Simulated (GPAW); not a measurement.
Wanted: an ASE script for a GPAW 26.7.0 run.

* Task: equation of state
* Functional: vdW-DF2
* Potentials or basis: GPAW PAW data sets (gpaw-data 1.2.1)
* Cutoff: 800 eV
* Basis: pw
* k mesh: 10 × 10 × 10
* Occupations: fermi-dirac, width 0.05 eV
* Spin: no spin polarisation
* Maxiter: 150
* Eos scales: [0.94, 0.96, 0.98, 1.0, 1.02, 1.04, 1.06]

The structure of AlN lies in AlN.cif:

```cif
data_AlN
_cell_length_a 3.08863331
_cell_length_b 3.08863331
_cell_length_c 3.08863331
_cell_angle_alpha 60.00000000
_cell_angle_beta 60.00000000
_cell_angle_gamma 60.00000000
_space_group_name_H-M_alt 'P1'
_space_group_name_Hall 'P 1'
_space_group_IT_number 1
loop_
_space_group_symop_operation_xyz
'x,y,z'
loop_
_atom_site_label
_atom_site_type_symbol
_atom_site_symmetry_multiplicity
_atom_site_Wyckoff_symbol
_atom_site_fract_x
_atom_site_fract_y
_atom_site_fract_z
_atom_site_occupancy
Al1 Al 1 a 0.0000000000 0.0000000000 0.0000000000 1
N1 N 1 a 0.2500000000 0.2500000000 0.2500000000 1
```

Measurements of this composition are mostly on another form, of space group No. 186.

One way to write it, as run:

run.py

```python
from ase.eos import EquationOfState
from ase.io import Trajectory, read
from ase.units import GPa
from gpaw import GPAW, PW

atoms = read('AlN.cif')

traj = Trajectory('eos.traj', 'w')
volumes, energies = [], []
for x in [0.94, 0.96, 0.98, 1.0, 1.02, 1.04, 1.06]:
    a = atoms.copy()
    a.set_cell(atoms.cell * x**(1 / 3), scale_atoms=True)
    calc = GPAW(mode=PW(800),
                xc={'name': 'vdW-DF2', 'backend': 'libvdwxc'},
                kpts={'size': (10, 10, 10), 'gamma': True},
                occupations={'name': 'fermi-dirac', 'width': 0.05},
                nbands=11,
                convergence={'density': 1e-05, 'energy': 1e-05},
                maxiter=150,
                txt=f'eos-{x:.2f}.txt')
    a.calc = calc
    energies.append(a.get_potential_energy(force_consistent=True))
    volumes.append(a.get_volume())
    calc.write(f'eos-{x:.2f}.gpw')
    traj.write(a)
    print(f'{x:.2f} {volumes[-1]:10.4f} A^3 {energies[-1]:14.6f} eV', flush=True)

v0, e0, B = EquationOfState(volumes, energies, eos='birchmurnaghan').fit()
print(f'V0 = {v0:.4f} A^3, E0 = {e0:.6f} eV, B0 = {B / GPa:.2f} GPa')
```

Potentials or basis: GPAW PAW data sets (gpaw-data 1.2.1), pw.

Command:

```bash
$ OMP_NUM_THREADS=1 python run.py
```

It gave:

```yaml
Equilibrium_volume: "11.01 Å³/atom (rough: see the caveat)"
Bulk_modulus: 181 GPa (rough)
```

Caveat: the minimum lies near or beyond the end of the volumes run; the PAW data sets were made with another functional, which shifts forces and pressure a little.

Run time: 100 s on 1 thread of Arm Neoverse V1, on a shared host, peak memory 0.25 GiB.
